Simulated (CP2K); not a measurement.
# TaS2 (P-3m1) in CP2K: notebook

One crystal, TaS2, is run at these levels: revPBE, r2SCAN, PBE, RPBE; tasks: band structure.

Program: CP2K 2026.2. These are calculated values, not measurements. Logs are shortened: lines on timing, memory, paths and dates and some standing lists are left out, and cuts for length are marked.

## 1. The crystal as given

Symmetry: P-3m1, No. 164, trigonal system. The conventional cell has a = 3.350 Å, b = 3.350 Å, c = 5.860 Å, α = 90.00°, β = 90.00°, γ = 120.00°. Ta (site symmetry -3m) has 6 S at 2.43 Å as nearest neighbours. S (site symmetry 3m) has 3 Ta at 2.43 Å as nearest neighbours.

## 2. Band structure, revPBE

Contents of tas2_bands.inp:

```
&GLOBAL
  PROJECT tas2_bands
  RUN_TYPE ENERGY_FORCE
  PRINT_LEVEL LOW
&END GLOBAL
&FORCE_EVAL
  METHOD QS
  STRESS_TENSOR ANALYTICAL
  &DFT
    BASIS_SET_FILE_NAME BASIS_MOLOPT_UZH
    POTENTIAL_FILE_NAME POTENTIAL_UZH
    &MGRID
      CUTOFF 450
      REL_CUTOFF 60
      NGRIDS 4
    &END MGRID
    &QS
      METHOD GPW
      EPS_DEFAULT 1.0E-10
    &END QS
    &KPOINTS
      SCHEME MONKHORST-PACK 9 9 5
      GAMMA_CENTERED T
      SYMMETRY T
      SYMMETRY_BACKEND SPGLIB
    &END KPOINTS
    &SCF
      SCF_GUESS ATOMIC
      EPS_SCF 1.0E-6
      MAX_SCF 100
      ADDED_MOS 15
      CHOLESKY OFF
      EPS_EIGVAL 1.0E-7
      &DIAGONALIZATION ON
        ALGORITHM STANDARD
      &END DIAGONALIZATION
      &MIXING ON
        METHOD BROYDEN_MIXING
        ALPHA 0.4
        BETA 1.5
        NBUFFER 8
      &END MIXING
      &SMEAR ON
        METHOD FERMI_DIRAC
        ELECTRONIC_TEMPERATURE 580.23
      &END SMEAR
    &END SCF
    &XC
      &XC_FUNCTIONAL
        &GGA_X_PBE_R
        &END GGA_X_PBE_R
        &GGA_C_PBE
        &END GGA_C_PBE
      &END XC_FUNCTIONAL
    &END XC
    &PRINT
      &KPOINTS ON
      &END KPOINTS
      &MULLIKEN ON
      &END MULLIKEN
      &MO ON
        ENERGIES T
        OCCUPATION_NUMBERS T
        &EACH
          QS_SCF 0
        &END EACH
        ADD_LAST NUMERIC
      &END MO
      &BAND_STRUCTURE
        FILE_NAME bands.bs
        ADDED_MOS 2
        &KPOINT_SET
          UNITS B_VECTOR
          NPOINTS 8
          SPECIAL_POINT GAMMA 0.00000000 0.00000000 0.00000000
          SPECIAL_POINT M 0.50000000 0.00000000 0.00000000
          SPECIAL_POINT K 0.33333333 0.33333333 0.00000000
          SPECIAL_POINT GAMMA 0.00000000 0.00000000 0.00000000
          SPECIAL_POINT A 0.00000000 0.00000000 0.50000000
          SPECIAL_POINT L 0.50000000 0.00000000 0.50000000
          SPECIAL_POINT H 0.33333333 0.33333333 0.50000000
          SPECIAL_POINT A 0.00000000 0.00000000 0.50000000
        &END KPOINT_SET
        &KPOINT_SET
          UNITS B_VECTOR
          NPOINTS 8
          SPECIAL_POINT L 0.50000000 0.00000000 0.50000000
          SPECIAL_POINT M 0.50000000 0.00000000 0.00000000
        &END KPOINT_SET
        &KPOINT_SET
          UNITS B_VECTOR
          NPOINTS 8
          SPECIAL_POINT K 0.33333333 0.33333333 0.00000000
          SPECIAL_POINT H 0.33333333 0.33333333 0.50000000
        &END KPOINT_SET
      &END BAND_STRUCTURE
    &END PRINT
  &END DFT
  &SUBSYS
    &CELL
      A 3.3500000000 0.0000000000 0.0000000000
      B -1.6750000000 2.9011851027 0.0000000000
      C 0.0000000000 0.0000000000 5.8600000000
      PERIODIC XYZ
    &END CELL
    &COORD
      Ta  0.0000000000 0.0000000000 0.0000000000
      S   1.6750000002 0.9670617008 4.3950000000
      S   -0.0000000002 1.9341234019 1.4650000000
    &END COORD
    &KIND Ta
      BASIS_SET TZVP-MOLOPT-PBE-GTH-q13
      POTENTIAL GTH-PBE-q13
    &END KIND
    &KIND S
      BASIS_SET TZVP-MOLOPT-PBE-GTH-q6
      POTENTIAL GTH-PBE-q6
    &END KIND
    &PRINT
      &ATOMIC_COORDINATES ON
      &END ATOMIC_COORDINATES
      &CELL ON
      &END CELL
      &SYMMETRY ON
      &END SYMMETRY
    &END PRINT
  &END SUBSYS
  &PRINT
    &FORCES ON
    &END FORCES
    &STRESS_TENSOR ON
    &END STRESS_TENSOR
  &END PRINT
&END FORCE_EVAL
```

Potentials or basis: POTENTIAL_UZH Ta GTH-PBE-q13, S GTH-PBE-q6; TZVP-MOLOPT-PBE-GTH basis.

Run with:

```sh
> OMP_NUM_THREADS=1 cp2k.psmp -i tas2_bands.inp -o tas2_bands.out
```

tas2_bands.out:

```text

 CP2K| version string:                                       CP2K version 2026.2
 CP2K| Input file name                                            tas2_bands.inp

 GLOBAL| Force Environment number                                              1
 GLOBAL| Basis set file name                                    BASIS_MOLOPT_UZH
 GLOBAL| Potential file name                                       POTENTIAL_UZH
 GLOBAL| MM Potential file name                                     MM_POTENTIAL
 GLOBAL| Coordinate file name                                      __STD_INPUT__
 GLOBAL| Method name                                                        CP2K
 GLOBAL| Project name                                                 tas2_bands
 GLOBAL| Run type                                                   ENERGY_FORCE
 GLOBAL| FFT library                                                       FFTW3
[... 6 lines left out ...]
 GLOBAL| Total number of message passing processes                             1
 GLOBAL| Number of threads for this process                                    1
 GLOBAL| CPU model name                                                  UNKNOWN

 CELL| Volume [angstrom^3]:                                            56.953165
 CELL| Vector a [angstrom]:       3.350     0.000     0.000   |a| =     3.350000
 CELL| Vector b [angstrom]:      -1.675     2.901     0.000   |b| =     3.350000
 CELL| Vector c [angstrom]:       0.000     0.000     5.860   |c| =     5.860000
 CELL| Angle (b,c), alpha [degree]:                                    90.000000
 CELL| Angle (a,c), beta  [degree]:                                    90.000000
 CELL| Angle (a,b), gamma [degree]:                                   120.000000
 CELL| Numerically orthorhombic:                                              NO
 CELL| Periodicity                                                           XYZ

 CELL_REF| Volume [angstrom^3]:                                        56.953165
 CELL_REF| Vector a [angstrom     3.350     0.000     0.000   |a| =     3.350000
 CELL_REF| Vector b [angstrom    -1.675     2.901     0.000   |b| =     3.350000
 CELL_REF| Vector c [angstrom     0.000     0.000     5.860   |c| =     5.860000
 CELL_REF| Angle (b,c), alpha [degree]:                                90.000000
 CELL_REF| Angle (a,c), beta  [degree]:                                90.000000
 CELL_REF| Angle (a,b), gamma [degree]:                               120.000000
 CELL_REF| Numerically orthorhombic:                                          NO
 CELL_REF| Periodicity                                                       XYZ
[... 10 lines left out ...]

  Total number of            - Atomic kinds:                                   2
                             - Atoms:                                          3
                             - Shell sets:                                     3
                             - Shells:                                        25
                             - Primitive Cartesian functions:                 14
                             - Cartesian basis functions:                     77
                             - Spherical basis functions:                     69

  Maximum angular momentum of- Orbital basis functions:                        3
                             - Local part of the GTH pseudopotential:          2
                             - Non-local part of the GTH pseudopotential:      4

 MODULE QUICKSTEP: ATOMIC COORDINATES IN ANGSTROM

   Atom Kind Element         X             Y             Z       Z(eff)     Mass
      1    1 Ta   73      0.000000      0.000000      0.000000  13.0000 180.9479
      2    2 S    16      1.675000      0.967062      4.395000   6.0000  32.0650
      3    2 S    16     -0.000000      1.934123      1.465000   6.0000  32.0650

 Crystal Symmetry Information
       International Symbol:                                               P-3m1
       Point Group Symbol:                                                   -3m
       Schoenflies Symbol:                                                 D3d^3
       Number of Symmetry Operations:                                         12

 SCF PARAMETERS         Density guess:                                    ATOMIC
                        --------------------------------------------------------
                        max_scf:                                             100
[... 7 lines left out ...]
                        --------------------------------------------------------
                        level_shift [a.u.]:                             0.000000
                        added MOs                                        15    0
                        --------------------------------------------------------
                        Mixing method:                            BROYDEN_MIXING
[... 11 lines left out ...]
 *******************************************************************************
[... 54 lines left out ...]

 Number of electrons:                                                         25
 Number of occupied orbitals:                                                 13
 Number of molecular orbitals:                                                28

 Number of orbital functions:                                                 69
 Number of independent orbital functions:                                     69

 SCF WAVEFUNCTION OPTIMIZATION

  Step     Update method      Time    Convergence         Total energy    Change
  ------------------------------------------------------------------------------
     1 NoMix/Diag. 0.40E+00    2.2     0.82025769       -79.2418767481 -7.92E+01
     2 Broy./Diag. 0.40E+00    2.1     0.05544522       -78.8717882469  3.70E-01
     3 Broy./Diag. 0.40E+00    2.1     0.07934914       -78.7855332187  8.63E-02
     4 Broy./Diag. 0.40E+00    2.1     0.02078612       -78.6993728850  8.62E-02
     5 Broy./Diag. 0.40E+00    2.1     0.01157289       -78.7178220099 -1.84E-02
     6 Broy./Diag. 0.40E+00    2.1     0.00390693       -78.7139126302  3.91E-03
     7 Broy./Diag. 0.40E+00    2.1     0.00168785       -78.7316530620 -1.77E-02
     8 Broy./Diag. 0.40E+00    2.1     0.00168298       -78.7408322934 -9.18E-03
     9 Broy./Diag. 0.40E+00    2.1     0.00008218       -78.7455355847 -4.70E-03
    10 Broy./Diag. 0.40E+00    2.1     0.00011662       -78.7449812093  5.54E-04
    11 Broy./Diag. 0.40E+00    2.1     0.00001127       -78.7442286689  7.53E-04
    12 Broy./Diag. 0.40E+00    2.1     0.00000916       -78.7440195059  2.09E-04
    13 Broy./Diag. 0.40E+00    2.1     0.00000209       -78.7440134205  6.09E-06
    14 Broy./Diag. 0.40E+00    2.1     0.00000236       -78.7440377504 -2.43E-05
    15 Broy./Diag. 0.40E+00    2.1     0.00000060       -78.7440540951 -1.63E-05

  *** SCF run converged in    15 steps ***

  Electronic density on regular grids:        -25.0000000001       -0.0000000001
  Core density on regular grids:               24.9999999972       -0.0000000028
  Total charge density on r-space grids:       -0.0000000029
  Total charge density g-space grids:          -0.0000000029

  Overlap energy of the core charge distribution:               0.00000000359672
  Self energy of the core charge distribution:               -134.98234043852216
  Core Hamiltonian energy:                                     29.55192895006351
  Hartree energy:                                              38.16483221081352
  Exchange-correlation energy:                                -11.47793928023658
  Electronic entropic energy:                                  -0.00053554059755
  Fermi energy:                                                 0.29589830646855

  Total energy:                                               -78.74405409505501
  Total energy (extrapolated to T->0):                        -78.74378632475623

 MO| EIGENVALUES AND OCCUPATION NUMBERS FOR K POINT 1
 MO|
 MO|  Index      Eigenvalue [a.u.]        Eigenvalue [eV]             Occupation
 MO|      1              -2.226637             -60.589870               2.000000
 MO|      2              -1.016883             -27.670799               2.000000
 MO|      3              -1.009658             -27.474186               2.000000
 MO|      4              -1.004613             -27.336922               2.000000
 MO|      5              -0.200483              -5.455423               2.000000
 MO|      6              -0.173087              -4.709927               2.000000
[... 462 lines left out ...]
 MO|     27               0.891627              24.262405               0.000000
 MO|     28               0.901511              24.531369               0.000000
 MO| Sum:                                                              25.963945
 MO| E(Fermi):            0.295898 a.u.          8.051802 eV

 [... the levels of further k-points ...]

 !-----------------------------------------------------------------------------!
                     Mulliken Population Analysis

 #  Atom  Element  Kind  Atomic population                           Net charge
       1     Ta       1         12.926695                              0.073305
       2     S        2          6.036653                             -0.036653
       3     S        2          6.036652                             -0.036652
 # Total charge                             25.000000                 -0.000000

 !-----------------------------------------------------------------------------!

 KPOINTS| Band Structure Calculation
 KPOINTS| Number of k-point sets                                               3
 KPOINTS| Number of added MOs/bands                                            2
 KPOINTS| Number of k-points in set    1                                      57
 KPOINTS| In units of b-vector [2pi/Bohr]
 KPOINTS| Special point     1       GAMMA     0.000000     0.000000     0.000000
 KPOINTS| Special point     2           M     0.500000     0.000000     0.000000
 KPOINTS| Special point     3           K     0.333333     0.333333     0.000000
 KPOINTS| Special point     4       GAMMA     0.000000     0.000000     0.000000
 KPOINTS| Special point     5           A     0.000000     0.000000     0.500000
 KPOINTS| Special point     6           L     0.500000     0.000000     0.500000
 KPOINTS| Special point     7           H     0.333333     0.333333     0.500000
 KPOINTS| Special point     8           A     0.000000     0.000000     0.500000
 KPOINTS| Number of k-points in set    2                                       9
 KPOINTS| In units of b-vector [2pi/Bohr]
 KPOINTS| Special point     1           L     0.500000     0.000000     0.500000
 KPOINTS| Special point     2           M     0.500000     0.000000     0.000000
 KPOINTS| Number of k-points in set    3                                       9
 KPOINTS| In units of b-vector [2pi/Bohr]
 KPOINTS| Special point     1           K     0.333333     0.333333     0.000000
 KPOINTS| Special point     2           H     0.333333     0.333333     0.500000

 ENERGY| Total FORCE_EVAL ( QS ) energy [hartree]            -78.744057476594932

 FORCES| Atomic forces [hartree/bohr]
 FORCES|   Atom     x               y               z               |f|
 FORCES|      1  2.85147850E-09 -2.81500803E-08 -2.95692070E-08   4.09254927E-08
 FORCES|      2 -1.45180435E-09  4.84613122E-08 -2.19522601E-02   2.19522601E-02
 FORCES|      3 -1.39963388E-09 -2.03112902E-08  2.19522896E-02   2.19522896E-02
 FORCES| Sum     4.02707635E-14 -5.82548403E-14 -1.46315807E-11
 FORCES| Total atomic force                                       1.46317521E-11

 STRESS| Analytical stress tensor [bar]
 STRESS|                        x                   y                   z
 STRESS|      x        7.96250086565E+04  -4.95609830459E-03   3.16181112619E-04
 STRESS|      y       -4.95609830459E-03   7.96245659984E+04   2.57783372267E-01
 STRESS|      z        3.16181112619E-04   2.57783372267E-01   1.29077915303E+05
 STRESS| 1/3 Trace                                             9.61091633193E+04
 STRESS| Determinant                                           8.18367762973E+14

 STRESS| Eigenvectors and eigenvalues of the analytical stress tensor [bar]
 STRESS|                        1                   2                   3
 STRESS| Eigenvalues   7.96245659416E+04   7.96250087119E+04   1.29077915304E+05
 STRESS|      x           0.011194118343      0.999937343894      0.000000006393
 STRESS|      y           0.999937343881     -0.011194118343      0.000005212658
 STRESS|      z          -0.000005212402      0.000000051958      0.999999999986
```

It took 38 s on 1 thread of Arm Neoverse V2, shared host; peak memory 0.33 GiB.

Results:

* Free energy: -2142.7348 eV
* Pressure: 9.6 GPa
* Largest force: 1.129 eV/Å
* Band gap on the k mesh: none (metal or under the smearing width)
* Mulliken charges: Ta +0.07; S -0.04 e

Forces in eV/Å, atoms in the order of the input:
```
Ta   0.000  0.000  0.000
S    0.000  0.000 -1.129
S    0.000  0.000  1.129
```

Stress tensor (GPa, compression positive):
```
 7.96  0.00  0.00
 0.00  7.96  0.00
 0.00  0.00 12.91
```

Levels at the corners of the path, in eV from the Fermi level:
| point | band 9 | band 10 | band 11 | band 12 | band 13 | band 14 | band 15 | band 16 |
| --- | --- | --- | --- | --- | --- | --- | --- | --- |
| Γ | -4.30 | -1.45 | -0.90 | -0.90 | 0.04 | 0.04 | 0.33 | 4.09 |
| M | -4.52 | -4.14 | -3.49 | -2.33 | -0.80 | 2.47 | 3.03 | 4.68 |
| K | -5.53 | -3.85 | -3.85 | -3.22 | 1.18 | 2.12 | 2.12 | 4.23 |
| Γ | -4.30 | -1.45 | -0.90 | -0.90 | 0.04 | 0.04 | 0.33 | 4.09 |
| A | -4.28 | -3.59 | -1.03 | -1.03 | 0.01 | 0.01 | 1.25 | 4.50 |
| L | -4.41 | -4.26 | -2.32 | -2.07 | -1.23 | 2.46 | 3.02 | 4.53 |
| H | -5.50 | -3.79 | -3.59 | -3.59 | 1.26 | 1.48 | 1.48 | 5.11 |
| A | -4.28 | -3.59 | -1.03 | -1.03 | 0.01 | 0.01 | 1.25 | 4.50 |
| L | -4.41 | -4.26 | -2.32 | -2.07 | -1.23 | 2.46 | 3.02 | 4.53 |
| M | -4.52 | -4.14 | -3.49 | -2.33 | -0.80 | 2.47 | 3.03 | 4.68 |
| K | -5.53 | -3.85 | -3.85 | -3.22 | 1.18 | 2.12 | 2.12 | 4.23 |
| H | -5.50 | -3.79 | -3.59 | -3.59 | 1.26 | 1.48 | 1.48 | 5.11 |

Caveat: Mulliken charges move with the basis; the potentials were made for another functional, which shifts forces and pressure; spin-orbit coupling is left out, which moves the levels of the heavy elements; this functional lacks dispersion, which binds the layers, so the pressure and a relaxed spacing across them are unreliable; the basis of atomic orbitals isn't converged, which shifts pressures, moduli and gaps.

(Continued in part 2 of 3.)
